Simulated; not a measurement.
# LiMnO2: energy against volume, part 3 of 4

Aim, for LiMnO2: follow energy and moments against volume.

DFT PBE, scalar-relativistic, plane waves, PAW. The steps go on from the part before.

## (6) V/V0 = 0.96, start: ferromagnetic

The input, input.yaml:

```yaml
crystal:
  lattice:
    - [1.490694263, 0.860652734, 4.8173849368]
    - [-1.490694263, 0.860652734, 4.8173849368]
    - [0.0, -1.721305468, 4.8173849368]
  atoms:
    - { symbol: Li, position: [0.5, 0.5, 0.5] }
    - { symbol: Mn, position: [0.0, 0.0, 0.0], spin: 4.0 }
    - { symbol: O, position: [0.25758, 0.25758, 0.25758] }
    - { symbol: O, position: [0.74242, 0.74242, 0.74242] }
basis:
  ecutwfc: 420
kpoints:
  mp_grid: { grid: [18, 18, 18] }
hamiltonian:
  xc: pbe
scf:
  occupations: { method: gaussian, width: 0.1 }
  lower_state_search: "off"
output:
  forces: true
  stress: true
  eigenvalues: true
  populations: true
  write_density: true
  write_potential: true
  elf: true
  volumetric_format: npy
magnetization:
  spin_polarized: true
```

Launch:

```
dft run input.yaml --threads 1 --pin off --max-ram 2560MiB --backend cpu --events-out ev --progress --plain --runs-dir out
```

What it wrote:

```text
Warning: RAYON_NUM_THREADS=1 ignored (pool sized by the plan → 1); use --threads N
basis.fft_grid_basis auto: the FFT boxes are laid along the combinations [[1, -1, 0], [0, 1, 0], [0, -1, 1]] of the cell's own vectors, 2.981, 5.116 and 2.981 Å long. The dense box has 20×36×20 points. Along the cell's own vectors, as sized, it would have 36×36×36, 3.24 times as many. Of the 12 symmetry operations that the crystal satisfies within crystal.symmetry.tolerance (time reversal apart; of a slab, those that keep its plane) the dense box along the cell's own vectors carries 12, and the one as laid loses 8 of those. basis.fft_grid_basis: typed keeps the cell's own vectors: state it where this run's energies or levels are differenced outside the engine with another run's, or held beside a run that keeps those vectors. Those combinations have planes normal to reciprocal vector 3, as the cell's own vectors have. Each planar average written beside output.write_density, output.write_potential has a row for each plane of the box: 20. The volumetric files lie along those combinations, not along the cell's own vectors: a cube or XSF file states them, and fields.json those of NumPy files.
Engine: dft, x86_64-unknown-linux-gnu
Pseudopotentials: kind: paw
Pseudopotential: Li, paw, valence charge 3, recommended cutoff 420 eV (normal), Li.paw
Pseudopotential: Mn, paw, valence charge 15, recommended cutoff 420 eV (normal), Mn.paw
Pseudopotential: O, paw, valence charge 6, recommended cutoff 420 eV (normal), O.paw
Functional definition: PBE
  parameter kappa = 0.804
  parameter beta = 0.06672455060314922
  exchange = pbe_x(kappa = kappa, mu = beta*pi^2/3)
  correlation = pbe_c(beta = beta)
Crystal: 4 atoms, lattice volume = 37.083 Å³
Basis set: ecut = 420 eV, 707 PW (Γ), FFT grids on a1−a2, a2, −a2+a3, exchange–correlation on 40×72×40 points (8 copies of the dense FFT grid, shifted against one another)
Bands: 21, of which v1, the nominal top of the filled ones, is band 15 counted from 1 (14 counted from 0)
Symmetry: 12 space group operations
Space group: R-3m (ITA 166), of the structure as read, at distance tolerance 3.3e-5 Å
Magnetic group: BNS 166.97 (UNI 1327), of the structure as read, at distance tolerance 3.3e-5 Å
k-points: 580 of 5832
Non-local potential: Li, projectors of the file, l = 0: 3, l = 1: 2, l = 2: 1
Non-local potential: Mn, projectors of the file, l = 0: 3, l = 1: 2, l = 2: 3, l = 3: 1
Non-local potential: O, projectors of the file, l = 0: 2, l = 1: 2, l = 2: 1
PAW form: soft (Blöchl's): semilocal exchange-correlation on the pseudo side does not see the compensation charge
PAW one-centre angular grid: Li, 110 points (default); XC on 64 Gauss nodes
PAW one-centre angular grid: Mn, 590 points (default); XC on 64 Gauss nodes
PAW one-centre angular grid: O, 110 points (default); XC on 64 Gauss nodes
Initial density: superposition of atomic densities (chi_scale 0.1, normalization cell, long waves kept (reshape's long-wave potential 0.12 eV rms))
Starting moments: Σ|m| = 4 μB on 1 of 4 sites
Initial wavefunctions: pseudopotential atomic-orbital guess
Functional: x = pbe(κ = 0.804, μ = 0.2195149727645171), c = pbe(β = 0.06672455060314922)
SCF iter   1: F=—  HF=-5244.883537 eV  |F-HF|=—  |Δ(HF+E_count)|=         —  Δρ=2.85e-1 (↑1.28e-1 ↓2.85e-1)  dr2=6.13e1  dr2_m=3.08e0  M=1.919 μB ∫|m|=2.057 μB  β_m=0.30  ethr=3.10e-3  ⟨swp⟩=3.9  Hψ=90604  notcnv=0
preconditioner: auto → Kerker (q_TF=auto, 2.634 Å⁻¹)  [metal: Δε(μ)=0.002 eV  Ē_g=11.797 eV  σ=0.100 eV  W_gap=0.01  n_scr=16 (ndim 8)  ℏωp=27.3 eV  f_vac=0.000  D(μ)=2.71/eV (n_scr^D=28)]
spin=Collinear: Kerker preconditioning applied to the charge; magnetization (m = ρ↑ − ρ↓) channel mixes plain (no charge-response kernel on spin).
SCF iter   2: F=—  HF=-5241.187322 eV  |F-HF|=—  |Δ(HF+E_count)|=    3.70e0  Δρ=6.74e-2 (↑6.74e-2 ↓6.70e-2)  dr2=5.01e0  dr2_m=9.46e-2  M=3.999 μB ∫|m|=3.999 μB  β_m=0.30  ethr=3.10e-3  ⟨swp⟩=4.0  Hψ=66815  notcnv=0  defer=1216
SCF iter   3: F=—  HF=-5240.432076 eV  |F-HF|=—  |Δ(HF+E_count)|=   7.55e-1  Δρ=3.27e-2 (↑2.85e-2 ↓3.27e-2)  dr2=8.75e-1  dr2_m=7.46e-2  M=3.994 μB ∫|m|=3.996 μB  β_m=0.30  ethr=3.10e-3  ⟨swp⟩=3.6  Hψ=55060  notcnv=0  defer=1456
Mixer restart at iter 3: flushing history
spin-set hold released at iteration 3 (the charge has settled, or the pull on large starting moments outlasts its swing): the magnetisation degrees of freedom join the quasi-Newton model from the next iteration; the mixer history was flushed
SCF iter   4: F=—  HF=-5240.389325 eV  |F-HF|=—  |Δ(HF+E_count)|=   4.28e-2  Δρ=1.62e-2 (↑1.62e-2 ↓1.59e-2)  dr2=1.70e-1  dr2_m=4.64e-2  M=3.981 μB ∫|m|=3.984 μB  β_m=0.39  ethr=2.92e-3  ⟨swp⟩=2.2  Hψ=41074  notcnv=0  defer=1495
SCF iter   5: F=—  HF=-5240.456500 eV  |F-HF|=—  |Δ(HF+E_count)|=   6.72e-2  Δρ=1.02e-2 (↑8.75e-3 ↓1.02e-2)  dr2=6.89e-2  dr2_m=1.37e-2  M=3.991 μB ∫|m|=3.994 μB  β_m=0.62  ethr=5.66e-4  ⟨swp⟩=2.6  Hψ=38612  notcnv=0  defer=1495
SCF iter   6: F=—  HF=-5240.501583 eV  |F-HF|=—  |Δ(HF+E_count)|=   4.51e-2  Δρ=2.45e-3 (↑2.45e-3 ↓1.75e-3)  dr2=6.26e-3  dr2_m=1.78e-4  M=3.998 μB ∫|m|=4.002 μB  β_m=0.81  ethr=2.30e-4  ⟨swp⟩=2.0  Hψ=45361  notcnv=0  defer=1495
SCF iter   7: F=—  HF=-5240.502580 eV  |F-HF|=—  |Δ(HF+E_count)|=   9.97e-4  Δρ=9.69e-4 (↑8.69e-4 ↓9.69e-4)  dr2=2.26e-3  dr2_m=3.75e-6  M=3.997 μB ∫|m|=4.001 μB  β_m=0.91  ethr=2.09e-5  ⟨swp⟩=2.2  Hψ=34060  notcnv=0  defer=1495
SCF iter   8: F=—  HF=-5240.502589 eV  |F-HF|=—  |Δ(HF+E_count)|=   9.20e-6  Δρ=6.72e-4 (↑6.72e-4 ↓4.86e-4)  dr2=8.34e-4  dr2_m=5.52e-6  M=3.997 μB ∫|m|=4.001 μB  β_m=0.87  ethr=7.54e-6  ⟨swp⟩=2.0  Hψ=28949  notcnv=0  defer=1495
SCF iter   9: F=—  HF=-5240.502428 eV  |F-HF|=—  |Δ(HF+E_count)|=   1.61e-4  Δρ=2.52e-4 (↑2.52e-4 ↓1.66e-4)  dr2=4.15e-5  dr2_m=6.33e-6  M=3.997 μB ∫|m|=4.001 μB  β_m=0.94  ethr=2.78e-6  ⟨swp⟩=2.2  Hψ=32634  notcnv=0  defer=1495
SCF iter  10: F=—  HF=-5240.502428 eV  |F-HF|=—  |Δ(HF+E_count)|=   1.03e-7  Δρ=9.06e-5 (↑5.85e-5 ↓9.06e-5)  dr2=7.54e-6  dr2_m=1.88e-7  M=3.997 μB ∫|m|=4.001 μB  β_m=0.97  ethr=1.38e-7  ⟨swp⟩=2.4  Hψ=38910  notcnv=0  defer=1495
SCF iter  11: F=—  HF=-5240.502429 eV  |F-HF|=—  |Δ(HF+E_count)|=   9.29e-7  Δρ=3.78e-5 (↑3.78e-5 ↓1.79e-5)  dr2=9.21e-7  dr2_m=8.35e-8  M=3.997 μB ∫|m|=4.001 μB  β_m=0.98  ethr=2.51e-8  ⟨swp⟩=2.2  Hψ=31937  notcnv=0  defer=1495
SCF iter  12: F=-5240.502429 eV  HF=-5240.502429 eV  |F-HF|=9.60e-10  |Δ(HF+E_count)|=   1.40e-7  Δρ=5.78e-6 (↑5.78e-6 ↓4.30e-6)  dr2=2.41e-8  dr2_m=2.12e-9  M=3.997 μB ∫|m|=4.001 μB  ethr=3.33e-10  ⟨swp⟩=8.4  Hψ=155126  notcnv=0
SCF 1 converged in 12 iterations: F = -5240.502429 eV  dr2 = 2.41e-8
SCF converged after 12 iterations
Magnetization: 3.9973 μB (16.9986 up, 13.0014 down)
Absolute magnetization: 4.0014 μB (∫|ρ↑−ρ↓|, with the PAW one-centre terms)
Spin contamination: 0.0497 ħ² per cell (⟨S²⟩ above its minimum at these occupations)
Per-site moments (μB) at R_I (Å): [(0.007772735970437921, 0.8932514699202109), (3.3464997455270877, 0.8414875791389697), (0.07996886342907222, 0.84148757913897), (0.07996886342907195, 0.8414875791389697)]
Free energy (F): -5240.502429 eV
Harris-Foulkes:  -5240.502429 eV  (|F-HF|=9.60e-10)
Internal energy: -5240.489275 eV  (E = F + TS)
E sigma→0 (E₀):  -5240.495852 eV
Entropy (-TS):   -0.013155 eV (-3.289 meV/atom)
Fermi energy:    10.394786 eV
--- Per-component energies (eV) ---
  E_band       = -379.346760
  E_kinetic    = 670.935490
  E_local      = -3216.092496  (includes V_loc(G=0)·N_el)
  E_nonlocal   = 309.504098
  E_hartree    = 1292.999226
  E_xc         = -271.272682
  E_vxc        = -346.689951  (∫ρ·V_xc dr)
  E_paw        = -1638.161817  (= ΣΔE_a)
  E_vpaw       = -383.001604  (= ΣTr[D̂ρ^β])
  E_aug_tail   = 0.004793  (compensation charges beyond the density's cutoff)
  E_ewald      = -2388.405886
  E_smearing   = -0.013155  (= −TS)
  E_closure    = -0.000000  (closes the sum)
  Σ components = -5240.502429   (vs F -5240.502429, Δ=0.00e0)
--- Forces (eV/Å), atoms counted from 1 ---
  atom   1  Li     0.00000000     0.00000000     0.00000000
  atom   2  Mn     0.00000000     0.00000000    -0.00000000
  atom   3  O     -0.00000000    -0.00000000     0.06336150
  atom   4  O      0.00000000     0.00000000    -0.06336150
  max |Σ_I F_I| component: 2.78e-17 eV/Å
--- Stress (GPa, compression-positive) ---
       -0.096977       0.000000       0.000000
        0.000000      -0.096977       0.000000
        0.000000       0.000000       0.995902
  P = ⅓ Tr σ = 0.2673 GPa (2.673 kbar)
--- Band table (eV; the first three rows and the last of 1160) ---
  k-point 0 ↑: bands = ["-71.9099", "-40.6508", "-40.5812", "-40.5812", "-35.1275", "-9.7541", "-8.3977", "2.8649", "4.3444", "4.3444", "7.1587", "7.1587", "7.4332", "7.4332", "7.4714", "8.1707", "10.7810", "10.7810", "13.7331", "15.9960", "21.5855"]
  k-point 1 ↑: bands = ["-71.9096", "-40.6503", "-40.5840", "-40.5819", "-35.1269", "-9.7248", "-8.3965", "2.9080", "4.3016", "4.3642", "6.8923", "6.9555", "7.4621", "7.5418", "7.6219", "8.2138", "10.6788", "10.7610", "13.8776", "16.1719", "21.5432"]
  k-point 2 ↑: bands = ["-71.9088", "-40.6490", "-40.5921", "-40.5838", "-35.1252", "-9.6394", "-8.3932", "3.0337", "4.1926", "4.4195", "6.3730", "6.6696", "7.4470", "7.6214", "7.8636", "8.2949", "10.4407", "10.7080", "14.2782", "16.6378", "21.4160"]
  k-point 579 ↓: bands = ["-67.7500", "-36.5740", "-36.5163", "-36.5163", "-35.1133", "-9.3827", "-8.4605", "4.6475", "5.5088", "5.5088", "6.1582", "7.4628", "7.4628", "10.9890", "10.9890", "11.5637", "13.0593", "13.0593", "15.6744", "16.7061", "21.3473"]
--- Löwdin populations: 4 sites ---
  site symbol       q [e]    m [muB]
     0     Li      2.2864     0.0154
     1     Mn     13.6753     3.7202
     2      O      6.9323     0.1204
     3      O      6.9323     0.1204
  spilling = 0.005791 (of n_electrons = 30.000000)
```

Run time: 39 s. Hardware: 1 thread of Intel Xeon 6975P-C (Granite Rapids), shared host; peak memory 0.91 GiB.

Per atom:

```csv
atom,moment in the atom's sphere (μB),Löwdin electrons
Li1,0.01,2.29
Mn2,3.35,13.68
O3,0.08,6.93
O4,0.08,6.93
```

The Löwdin counts miss 0.17 of the 30 electrons, which the atomic orbitals do not span, so they are no charges.

Axes a, b and c in the maps are those of this run's conventional cell (a, b, c = 2.981, 2.981, 14.452 Å).

Density in a lattice plane of the grid's cell (edges 2.98 and 14.45 Å, at 0.000 of the third edge), which holds Li and Mn and O.

Ten even steps from ' ' (0.05 e/Å³) to '@' (28.47 e/Å³):
```
            
            
            
            
::..      ..
            
            
            
            
--          
            
            
            
            
::..      ..
            
            
            
            
@@::      ::
```
Columns run along the first of these edges and rows up along the second, over one cell in 6 and 20 even steps from the bottom left corner. Atoms in the plane (fractional): Li at (0.00, 0.50), Mn at (0.00, 0.00), O at (0.00, 0.26), O at (0.00, 0.74).

ELF in the same plane.

Ten even steps from '0' (0.02) to '9' (0.94):
```
412521
015751
000000
871017
385058
871117
100100
014641
003530
950005
003530
014641
100100
871117
385058
871017
000000
015751
412521
961016
```
Columns run along the first of these edges and rows up along the second, over one cell in 6 and 20 even steps from the bottom left corner. Atoms in the plane (fractional): Li at (0.00, 0.50), Mn at (0.00, 0.00), O at (0.00, 0.26), O at (0.00, 0.74).

Both are smooth fields of the valence electrons: close to the nuclei they are not physical.

Spin density (up less down) in a lattice plane of the grid's cell (edges 2.98 and 14.45 Å, at 0.000 of the third edge), which holds Li and Mn and O.

Values in e/Å³, 12 rows by 6 columns:
```
0.06 0.03 0.00 0.00 0.00 0.03
0.01 0.00 0.00 0.00 0.00 0.00
0.15 0.02 0.00 0.01 0.00 0.02
0.00 0.02 0.13 0.25 0.13 0.02
0.00 0.00 0.00 0.00 0.00 0.00
0.01 0.00 0.00 0.00 0.00 0.00
0.00 0.00 0.00 0.00 0.00 0.00
0.00 0.02 0.13 0.25 0.13 0.02
0.15 0.02 0.00 0.01 0.00 0.02
0.01 0.00 0.00 0.00 0.00 0.00
0.06 0.03 0.00 0.00 0.00 0.03
8.00 2.08 0.14 0.01 0.14 2.08
```
Columns run along the first of these edges and rows up along the second, over one cell in 6 and 12 even steps from the bottom left corner. Atoms in the plane (fractional): Li at (0.00, 0.50), Mn at (0.00, 0.00), O at (0.00, 0.26), O at (0.00, 0.74).

The highest ELF values outside the cores: 0.85 in the shell around O, 0.6 Å from O; 0.85 beside O, off the lines to its neighbours, 0.7 Å from O.

Result: -1310.1240 eV/atom at zero smearing, pressure 0.27 GPa, largest force 0.063 eV/Å and no gap on the mesh. Site moments in spheres: Mn +3.35, O +0.08 (×2) μB; cell moment 4.00 μB.

## (7) V/V0 = 1.04, start: ferromagnetic

input.yaml: that of step 6 with these lines changed.

```diff
@@ -2,5 +2,5 @@
   lattice:
-    - [1.490694263, 0.860652734, 4.8173849368]
-    - [-1.490694263, 0.860652734, 4.8173849368]
-    - [0.0, -1.721305468, 4.8173849368]
+    - [1.5310026726, 0.8839248051, 4.9476471441]
+    - [-1.5310026726, 0.8839248051, 4.9476471441]
+    - [0.0, -1.7678496103, 4.9476471441]
   atoms:
@@ -24,6 +24,2 @@
   populations: true
-  write_density: true
-  write_potential: true
-  elf: true
-  volumetric_format: npy
 magnetization:
```

Launch:

```
dft run input.yaml --threads 1 --pin off --max-ram 2560MiB --backend cpu --events-out ev --progress --plain --runs-dir out
```

What it wrote:

```text
[... 46 lines left out ...]
SCF 1 converged in 12 iterations: F = -5240.396548 eV  dr2 = 1.13e-8
SCF converged after 12 iterations
Magnetization: 4.0000 μB (17.0000 up, 13.0000 down)
Absolute magnetization: 4.0160 μB (∫|ρ↑−ρ↓|, with the PAW one-centre terms)
Spin contamination: 0.0655 ħ² per cell (⟨S²⟩ above its minimum at these occupations)
Per-site moments (μB) at R_I (Å): [(0.00680356219918977, 0.9174050116697393), (3.435555602645931, 0.8642414240079163), (0.05163921042793246, 0.8642414240079165), (0.051639210427931834, 0.8642414240079163)]
Free energy (F): -5240.396548 eV
Harris-Foulkes:  -5240.396548 eV  (|F-HF|=1.50e-8)
Internal energy: -5240.383253 eV  (E = F + TS)
E sigma→0 (E₀):  -5240.389900 eV
Entropy (-TS):   -0.013295 eV (-3.324 meV/atom)
Fermi energy:    8.992402 eV
--- Per-component energies (eV) ---
  E_band       = -408.833856
  E_kinetic    = 666.340164
  E_local      = -3308.712989  (includes V_loc(G=0)·N_el)
  E_nonlocal   = 309.337449
  E_hartree    = 1326.052783
  E_xc         = -269.830064
  E_vxc        = -344.699579  (∫ρ·V_xc dr)
  E_paw        = -1638.051711  (= ΣΔE_a)
  E_vpaw       = -383.209469  (= ΣTr[D̂ρ^β])
  E_aug_tail   = 0.004784  (compensation charges beyond the density's cutoff)
  E_ewald      = -2325.523669
  E_smearing   = -0.013295  (= −TS)
  E_closure    = 0.000000  (closes the sum)
  Σ components = -5240.396548   (vs F -5240.396548, Δ=0.00e0)
--- Forces (eV/Å), atoms counted from 1 ---
  atom   1  Li     0.00000000     0.00000000    -0.00000000
  atom   2  Mn    -0.00000000    -0.00000000     0.00000000
  atom   3  O     -0.00000000    -0.00000000     0.65297298
  atom   4  O      0.00000000     0.00000000    -0.65297298
  max |Σ_I F_I| component: 1.11e-16 eV/Å
--- Stress (GPa, compression-positive) ---
      -11.396253      -0.000000      -0.000000
       -0.000000     -11.396253      -0.000000
       -0.000000      -0.000000      -8.580986
  P = ⅓ Tr σ = -10.4578 GPa (-104.578 kbar)
--- Band table (eV; the first three rows and the last of 1160) ---
  k-point 0 ↑: bands = ["-73.1210", "-41.8549", "-41.7898", "-41.7898", "-36.3152", "-10.3449", "-9.1849", "2.2315", "3.5838", "3.5838", "5.9959", "5.9959", "6.4809", "6.4809", "6.5354", "6.9135", "9.3779", "9.3779", "12.0175", "14.5662", "19.7061"]
  k-point 1 ↑: bands = ["-73.1208", "-41.8545", "-41.7918", "-41.7903", "-36.3148", "-10.3197", "-9.1831", "2.2715", "3.5473", "3.6017", "5.8305", "5.8719", "6.4364", "6.5601", "6.5901", "6.9756", "9.2823", "9.3594", "12.1631", "14.7299", "19.6783"]
  k-point 2 ↑: bands = ["-73.1203", "-41.8537", "-41.7975", "-41.7916", "-36.3136", "-10.2460", "-9.1784", "2.3886", "3.4549", "3.6522", "5.4042", "5.6483", "6.3764", "6.5921", "6.7695", "7.0676", "9.0564", "9.3111", "12.5652", "15.1669", "19.5948"]
  k-point 579 ↓: bands = ["-68.9053", "-37.7188", "-37.6682", "-37.6682", "-36.3035", "-10.0442", "-9.2711", "3.8813", "4.7422", "4.7422", "5.2939", "6.4632", "6.4632", "9.8809", "9.8809", "10.3393", "11.6629", "11.6629", "13.9976", "15.0048", "19.9155"]
--- Löwdin populations: 4 sites ---
  site symbol       q [e]    m [muB]
     0     Li      2.2896     0.0154
     1     Mn     13.6599     3.7965
     2      O      6.9357     0.0834
     3      O      6.9357     0.0834
  spilling = 0.005969 (of n_electrons = 30.000000)
```

Run time: 37 s. Hardware: 1 thread of Intel Xeon 6975P-C (Granite Rapids), shared host; peak memory 0.95 GiB.

This run gives -1310.0975 eV/atom at zero smearing, pressure -10.46 GPa, largest force 0.653 eV/Å and no gap on the mesh. Site moments in spheres: Mn +3.44, O +0.05 (×2) μB; cell moment 4.00 μB.

(Continued in part 4 of 4.)
